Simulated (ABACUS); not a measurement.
Here is an ABACUS 3.10.1 calculation.

File INPUT:

```
INPUT_PARAMETERS
suffix              SnS
calculation         scf
basis_type          pw
pseudo_dir          ./
symmetry            1
dft_functional      pbe
ecutwfc             73
pseudo_rcut         10
nspin               1
nbands              14
ks_solver           dav
smearing_method     fd
smearing_sigma      0.00367493
scf_thr             1e-08
scf_nmax            100
mixing_type         broyden
mixing_beta         0.7
cal_force           1
cal_stress          1
kpar                4
```

File STRU:

```
ATOMIC_SPECIES
Sn 118.7100 Sn.upf
S 32.0600 S.upf

LATTICE_CONSTANT
1.8897261246

LATTICE_VECTORS
0.0000000000 2.9000000000 2.9000000000
2.9000000000 0.0000000000 2.9000000000
2.9000000000 2.9000000000 0.0000000000

ATOMIC_POSITIONS
Direct

Sn
0.0
1
0.5071720000 0.5029090000 0.4996910000 1 1 1

S
0.0
1
-0.0037280000 0.0118650000 -0.0006810000 1 1 1
```

File KPT:

```
K_POINTS
0
Gamma
8 8 8 0 0 0
```

Potentials or basis: PseudoDojo NC SR 0.4.1 PBE standard, plane waves.

The run is started by

```sh
$ OMP_NUM_THREADS=1 mpirun -np 4 abacus > log
```

Question: Predict the pressure.

Answer: 1.4 GPa.

Question: Estimate the largest force.

Answer: 0.007 eV/Å.

Question: What does it give for the band gap on the k mesh?

Answer: 0.62 eV, direct.

Forces in eV/Å, atoms in the order of the input:
```
Sn   0.004 -0.006 -0.001
S   -0.004  0.006  0.001
```

Caveat: spin-orbit coupling is left out, which moves the levels of the heavy elements. A k mesh can miss the band edges.

Cost: the PBE single point behind this (2 atoms in its input) took 45 s (wall time) on 4 MPI ranks of Intel Xeon 6975P-C (Granite Rapids). The host was shared with other jobs.
